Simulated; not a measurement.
A sound run on Fe3Ge (Pm-3m), volume scaled by 1.05, start moments a quarter as large (DFT, PBEsol, PAW with the program's default frozen-core files, scalar-relativistic):

```yaml
crystal:
  lattice:
    - [3.7205193926, 0.0, 0.0]
    - [0.0, 3.7205193926, 0.0]
    - [0.0, 0.0, 3.7205193926]
  atoms:
    - { symbol: Fe, position: [0.0, 0.5, 0.5], spin: 0.75 }
    - { symbol: Fe, position: [0.5, 0.5, 0.0], spin: 0.75 }
    - { symbol: Fe, position: [0.5, 0.0, 0.5], spin: 0.75 }
    - { symbol: Ge, position: [0.0, 0.0, 0.0] }
magnetization:
  spin_polarized: true
kpoints:
  mp_grid: { grid: [9, 9, 9] }
scf:
  occupations: { method: fermi_dirac, width: 0.03 }
  lower_state_search: "off"
hamiltonian:
  xc: pbesol
  pseudopotentials: { kind: paw }
output:
  forces: true
  stress: true
  eigenvalues: true
```

It converged in 17 iterations. Site moments (μB): Fe1 2.37, Fe2 2.37, Fe3 2.37, Ge4 -0.12. Cell moment 6.89 μB. Pressure -16.52 GPa.

The input is then changed, output keys apart:

```diff
-  occupations: { method: fermi_dirac, width: 0.03 }
-  lower_state_search: "off"
+  occupations: { method: tetrahedron }
+  lower_state_search: standard
```

Problem. How does the run end?

Solution. Self-consistency was reached. Free energy -17600.2192 eV against -17600.2252 eV (not comparable, since the functional, the files or the filling changed), cell moment 6.63 μB, pressure -17.71 GPa.
```
Warning: output.forces, output.stress, relax.cell or npt_langevin: where a Kohn–Sham band that disperses or a degenerate level is filled in part under the method tetrahedron, the forces or the stress that this run publishes need not agree with its energy (scf.occupations.method in the input reference, under Limitations); prefer a smearing scheme for the forces or the stress
Engine: dft
Pseudopotentials: kind: paw
Pseudopotential: Fe, paw, valence charge 16, recommended cutoff 420 eV (normal), Fe.paw
Pseudopotential: Ge, paw, valence charge 14, recommended cutoff 420 eV (normal), Ge.paw
Functional definition: PBEsol
  exchange = pbesol_x
  correlation = pbesol_c
Crystal: 4 atoms, lattice volume = 51.500 Å³
Basis set: ecut = 420 eV, 1021 PW (Γ), exchange–correlation on 50×50×50 points (8 copies of the dense FFT grid, shifted against one another)
Bands: 39, of which v1, the nominal top of the filled ones, is band 31 counted from 1 (30 counted from 0)
Symmetry: 48 space group operations
Space group: Pm-3m (ITA 221), of the structure as read, at distance tolerance 3.7e-5 Å
Magnetic group: BNS 221.92 (UNI 1594), of the structure as read, at distance tolerance 3.7e-5 Å
k-points: 35 of 729
[...]
  atom   1  Fe     0.00000000     0.00000000     0.00000000
  atom   2  Fe     0.00000000    -0.00000000     0.00000000
  atom   3  Fe    -0.00000000    -0.00000000    -0.00000000
  atom   4  Ge    -0.00000000     0.00000000     0.00000000
  max |Σ_I F_I| component: 9.82e-29 eV/Å
--- Stress (GPa, compression-positive) ---
      -17.709841      -0.000000      -0.000000
       -0.000000     -17.709841       0.000000
        0.000000       0.000000     -17.709841
  P = ⅓ Tr σ = -17.7098 GPa (-177.098 kbar)
--- Band table (eV; the first three rows and the last of 70) ---
  k-point 0 ↑: bands = ["-71.4647", "-71.4214", "-71.4214", "-37.7152", "-37.7152", "-37.7152", "-37.6187", "-37.6187", "-37.6187", "-37.5288", "-37.5288", "-37.5288", "-8.0748", "-8.0748", "-8.0703", "-8.0703", "-8.0703", "4.8011", "11.2582", "12.5117", "12.5117", "12.7870", "12.7870", "12.7870", "14.5166", "14.5166", "14.5166", "15.1777", "15.1777", "15.4682", "15.4682", "15.4682", "15.8709", "1 …
  k-point 1 ↑: bands = ["-71.4636", "-71.4226", "-71.4214", "-37.7121", "-37.7121", "-37.7103", "-37.6195", "-37.6195", "-37.6189", "-37.5344", "-37.5311", "-37.5311", "-8.0744", "-8.0730", "-8.0702", "-8.0702", "-8.0702", "4.9244", "11.3008", "12.3244", "12.6025", "12.7708", "12.7708", "12.8218", "14.3196", "14.3196", "14.4756", "14.9012", "15.1762", "15.2297", "15.4860", "15.4860", "15.8121", "1 …
  k-point 2 ↑: bands = ["-71.4603", "-71.4258", "-71.4214", "-37.7035", "-37.7035", "-37.6963", "-37.6223", "-37.6223", "-37.6196", "-37.5500", "-37.5369", "-37.5369", "-8.0735", "-8.0700", "-8.0700", "-8.0700", "-8.0684", "5.2796", "11.1637", "11.9224", "12.7083", "12.7083", "12.8578", "12.9188", "14.0854", "14.0854", "14.3630", "14.3939", "15.0191", "15.1638", "15.3240", "15.3240", "15.6462", "1 …
  k-point 34 ↓: bands = ["-68.8269", "-68.8255", "-68.8255", "-35.1957", "-35.1947", "-35.1947", "-35.1650", "-35.0255", "-35.0255", "-35.0247", "-34.9149", "-34.9149", "-8.1012", "-8.1012", "-8.1012", "-8.0787", "-8.0787", "7.6851", "12.4430", "12.8113", "12.8113", "13.7117", "13.7117", "13.9264", "15.8764", "15.8764", "15.9467", "15.9634", "17.0960", "17.0960", "17.1704", "17.3456", "17.3456", " …
```

Time and hardware: of two timed runs behind this (inputs of 4 atoms), the shorter needed 6.8 s of wall time and the longer 7.5 s, on 2 threads of Arm Neoverse V2. Launch command: `dft run input.yaml --threads 2 --pin off --max-ram 6144MiB --backend cpu --events-out ev --progress --plain --runs-dir out`. The hosts were shared, so the times are rough. The program was a development build.
